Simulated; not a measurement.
**Ti: a jump of Ru**

Theory: DFT PBE, scalar-relativistic, plane waves, PAW. Run with 420 eV cutoff, 4×4×4 k-mesh, shifted by half a step, Gaussian smearing of 0.10 eV, no spin polarisation.

In a supercell of 16 host sites, Ru trades places with a neighbouring Ti vacancy, moving 2.68 Å between the relaxed ends. Climbing-image nudged elastic band at fixed cell with images 0 (start) to 6 (end), the path measured over all atoms, converged to 0.05 eV/Å; the order of the saddle wasn't checked, and the small cell leaves errors of about a tenth of an eV.

Start:

```yaml
crystal:
  lattice:
    - [4.11204, 4.11204, -4.11204]
    - [-4.11204, -4.11204, -4.11204]
    - [-4.11204, 4.11204, 4.11204]
  atoms:
    - { symbol: Ru, position: [0.25997, 0.74003, 0.00000] }
    - { symbol: Ti, position: [0.71231, 0.28769, 0.00000] }
    - { symbol: Ti, position: [0.74759, 0.73319, 0.48078] }
    - { symbol: Ti, position: [0.05766, 0.79179, 0.24876] }
    - { symbol: Ti, position: [0.25209, 0.50005, 0.25003] }
    - { symbol: Ti, position: [0.45697, 0.19110, 0.24876] }
    - { symbol: Ti, position: [0.74998, 0.99795, 0.25003] }
    - { symbol: Ti, position: [0.96715, 0.03285, 0.00000] }
    - { symbol: Ti, position: [0.49995, 0.74791, 0.74997] }
    - { symbol: Ti, position: [0.80890, 0.54303, 0.75124] }
    - { symbol: Ti, position: [0.98437, 0.47400, 0.45837] }
    - { symbol: Ti, position: [0.26681, 0.25241, 0.51922] }
    - { symbol: Ti, position: [0.52600, 0.01563, 0.54163] }
    - { symbol: Ti, position: [0.00205, 0.25002, 0.74997] }
    - { symbol: Ti, position: [0.20821, 0.94234, 0.75124] }
```

Atom 1 jumps to (-0.082, -0.082, -4.112) Å.

Give the energy along the band and the structure at its top.

```tsv
image	path (Å)	E − E(0) (eV)	Ru x (Å)	Ru y (Å)	Ru z (Å)	force on Ru (eV/Å)
0	0.00	0.000	-1.974	-1.974	-4.112	0.02
1	0.65	0.209	-1.850	-1.850	-4.112	0.59
2	1.31	0.623	-1.460	-1.460	-4.112	0.33
3	1.97	0.746	-1.028	-1.028	-4.112	0.00
4	2.63	0.623	-0.596	-0.596	-4.112	0.33
5	3.29	0.209	-0.206	-0.206	-4.112	0.59
6	3.94	0.000	-0.082	-0.082	-4.112	0.02
```

Barrier 0.75 eV. Image 3:
```yaml
crystal:
  lattice:
    - [4.11204, 4.11204, -4.11204]
    - [-4.11204, -4.11204, -4.11204]
    - [-4.11204, 4.11204, 4.11204]
  atoms:
    - { symbol: Ru, position: [0.37500, 0.62500, 0.00000] }
    - { symbol: Ti, position: [0.74522, 0.25478, 0.00000] }
    - { symbol: Ti, position: [0.74620, 0.74676, 0.49296] }
    - { symbol: Ti, position: [0.00155, 0.75155, 0.25310] }
    - { symbol: Ti, position: [0.24216, 0.49216, 0.24896] }
    - { symbol: Ti, position: [0.50155, 0.25155, 0.25310] }
    - { symbol: Ti, position: [0.75680, 0.00680, 0.24896] }
    - { symbol: Ti, position: [0.00478, 0.99522, 0.00000] }
    - { symbol: Ti, position: [0.50784, 0.75784, 0.75104] }
    - { symbol: Ti, position: [0.74845, 0.49845, 0.74690] }
    - { symbol: Ti, position: [0.00380, 0.50324, 0.50704] }
    - { symbol: Ti, position: [0.25324, 0.25380, 0.50704] }
    - { symbol: Ti, position: [0.49676, 0.99620, 0.49296] }
    - { symbol: Ti, position: [0.99320, 0.24320, 0.75104] }
    - { symbol: Ti, position: [0.24845, 0.99845, 0.74690] }
```

Cost: 1 run of about 71 core-minutes, on Arm Neoverse V1 (shared hosts).